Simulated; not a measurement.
# LiTiO2 (R-3m): scan of one input key

Wanted for LiTiO2 (R-3m): a scan of one input key.

Program: an electronic-structure code, driven from Python. Level of theory: DFT PBEsol, plane waves, PAW. These are calculated values, not measurements.

### 1 The system

It takes space group R-3m (No. 166, trigonal). Conventional cell: a = 2.916 Å, b = 2.916 Å, c = 15.035 Å, α = 90.00°, β = 90.00°, γ = 120.00°. Li (site symmetry -3m) is surrounded by 6 O at 2.14 Å. Around Ti (site symmetry -3m) lie 6 O at 2.06 Å. O (site symmetry 3m) has 3 Ti at 2.06 Å and 3 Li at 2.14 Å as nearest neighbours.

The script holds or builds the structure itself.

### 2 The code

Contents of litio2_edit.py:

```python
import warnings

import dft as az
from tabulate import tabulate

warnings.simplefilter("ignore", az.DeckWarning)

lattice = az.Lattice.of(
    [1.458216, 0.841901, 5.011789],
    [-1.458216, 0.841901, 5.011789],
    [0.0, -1.683803, 5.011789],
)
sites = [
    ("Li", [0.5, 0.5, 0.5]),
    ("Ti", [0.0, 0.0, 0.0]),
    ("O", [0.25401, 0.25401, 0.25401]),
    ("O", [0.74599, 0.74599, 0.74599]),
]
cell = az.Crystal(lattice=lattice)
for symbol, position in sites:
    cell = cell.atom(symbol, position)

setup = (
    cell.calculation()
    .functional("PBEsol")
    .kpoints(8, 8, 8)
    .occupations("Fermi-Dirac", width=0.1)
    .band_table()
)
typed = setup.input()
rows = []
for value in [2, 6, 12]:
    edited = typed.set(az.key.scf.n_extra_bands, value)
    report = az.Session.from_dict(edited).plan().execute().report
    rows.append((value, report["free_energy_ev"], report["n_iterations"], len(report["eigenvalues_ev"][0]) if "eigenvalues_ev" in report else 0))
print(tabulate(rows, headers=["extra bands", "F eV", "iterations", "bands listed"], floatfmt=".4f", tablefmt="pipe"))
```

### 3 The input behind the calls

The package turns the script's settings into the engine's input (first run):

```yaml
crystal:
  lattice:
    - [1.458216, 0.841901, 5.011789]
    - [-1.458216, 0.841901, 5.011789]
    - [0.0, -1.683803, 5.011789]
  atoms:
    - { symbol: Li, position: [0.5, 0.5, 0.5] }
    - { symbol: Ti, position: [0.0, 0.0, 0.0] }
    - { symbol: O, position: [0.25401, 0.25401, 0.25401] }
    - { symbol: O, position: [0.74599, 0.74599, 0.74599] }
kpoints:
  mp_grid:
    grid: [8, 8, 8]
hamiltonian:
  xc: pbesol
scf:
  occupations:
    method: fermi_dirac
    width: 0.1
  n_extra_bands: 2
output:
  eigenvalues: true
```

### 4 Launch

Run with:

```
$ python litio2_edit.py
```

Standard output:

```text
|   extra bands |       F eV |   iterations |   bands listed |
|--------------:|-----------:|-------------:|---------------:|
|             2 | -3804.2925 |            8 |             16 |
|             6 | -3804.2925 |            7 |             20 |
|            12 | -3804.2925 |            7 |             26 |
```

It took 7.6 s on 1 thread of Arm Neoverse V2, shared host; peak memory 0.42 GiB.

### 5 What changed from run to run

The engine's inputs for the other runs:

Run 2, against run 1:

```diff
@@ -20 +20 @@
-  n_extra_bands: 2
+  n_extra_bands: 6
```

Run 3, against run 1:

```diff
@@ -20 +20 @@
-  n_extra_bands: 2
+  n_extra_bands: 12
```

Lines on the test bed's own set-up are left out of the output.

### 6 The engine's runs

From the records of these 3 runs:

```csv
run,scf.n_extra_bands,energy from run 3 (meV/atom),SCF cycles,CPU time (s)
1,2,0.00,8,2.4
2,6,0.00,7,1.9
3,12,0.00,7,2.4
```

Energies are free energies F = E - TS of the smeared occupations. 

### 7 Outcome

| quantity | value |
| --- | --- |
| runs compared | 3 |
| last run but one, from the last | -0.00 meV/atom |
| within 5 meV/atom of the last run from | 2 |

In words: From scf.n_extra_bands 2 on, the energy stays within 1 meV/atom of the last run. Reading the output:
- The cell holds an odd number of electrons and is run without spin, so a magnetic state may lie lower.
- The mesh is modest for a metal, so energies can be off by several to tens of meV an atom and pressures by half a GPa or more; differences at equal mesh fare better.
- The structure comes from a database of computed cells and needn't be a stable or known phase.
